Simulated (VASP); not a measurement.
A run of VASP 6.6.1 is set up as follows.

File INCAR:

```
  ALGO = Fast
  EDIFF = 1E-7
  ENCUT = 520
  GGA = PE
  ISIF = 2
  ISMEAR = 0
  LASPH = T
  LCHARG = T
  LELF = T
  LREAL = F
  LVHAR = T
  LWAVE = F
  NELM = 60
  PREC = Accurate
  SIGMA = 0.02
```

File KPOINTS:

```
k-points
0
Gamma
  7 7 4
```

The input POSCAR:

```
MgTe
1.0
    4.2142942202      0.0000000000      0.0000000000
   -2.1071471101      3.6496858537      0.0000000000
    0.0000000000      0.0000000000      6.8621117800
Te Mg
2 2
Direct
    0.6666666667      0.3333333333      0.7500000000
    0.3333333333      0.6666666667      0.2500000000
    0.0000000000      0.0000000000      0.0000000000
    0.0000000000      0.0000000000      0.5000000000
```

Potentials or basis: VASP PAW PBE potentials, release 54 (Te, Mg).

Command:

```bash
$ cat potpaw_PBE.54/Te/POTCAR potpaw_PBE.54/Mg/POTCAR > POTCAR
$ mpirun -np 1 vasp_std > vasp.out
```

Question: Predict the band gap on the k mesh.

Answer: 1.04 eV, indirect (least direct gap 1.85 eV).

Question: Predict the pressure.

Answer: 0.5 GPa.

Stress tensor (GPa, compression positive):
```
0.53 0.00 0.00
0.00 0.53 0.00
0.00 0.00 0.39
```

Caveat: spin-orbit coupling is left out, which moves the levels of the heavy elements; an odd mesh through Γ misses points on the zone boundary, where band edges often lie.

Cost: the PBE single point behind this (4 atoms in its input) took 51 s of wall time on one MPI rank of AMD EPYC 7R13 (Zen 3). The host was shared with other jobs, which can slow a run.
